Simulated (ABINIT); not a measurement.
**PbI2 in ABINIT: the effect of functional**

PbI2:

```
Pb I
1.0
     4.55500    0.00000    0.00000
    -2.27750    3.94475    0.00000
     0.00000    0.00000    6.97700
Pb I
1 2
Direct
  0.00000 0.00000 0.00000
  0.66667 0.33333 0.73500
  0.33333 0.66667 0.26500
```

Alike in all runs:

```yaml
Program: ABINIT 10.8.3 (patched build)
Task: band structure
k_mesh: 7 × 7 × 4
Occupations: fermi-dirac, width 0.05 eV
Spin: no spin polarisation
```

One run gave: gap on the mesh 2.95 eV. Which functional did it use?
A. r2SCAN
B. TB-mBJ
C. PBE

B.

```csv
functional,potentials or basis,cutoff,gap on the mesh (eV)
r2SCAN,JTH PAW PBE v2.0,707 eV,2.62
PBE,JTH PAW PBE v2.0,599 eV,2.22
TB-mBJ,JTH PAW LDA v2.0,707 eV,2.95
```

Caveats: spin-orbit coupling is left out, which as a rule narrows the gap of such compounds by several tenths of an eV; the constant c of TB-mBJ comes from the pseudo density here, which moves gaps by up to 0.3 eV between sets of potentials (some runs).

Wall time of the runs with 3 atoms in the input: PBE band structure, 68 s; r2SCAN band structure, 4.2 min; TB-mBJ band structure, 6.8 min. They ran on 4 MPI ranks of Arm Neoverse V2. This isn't a like-for-like benchmark. The hosts were shared with other jobs, which can slow a run.
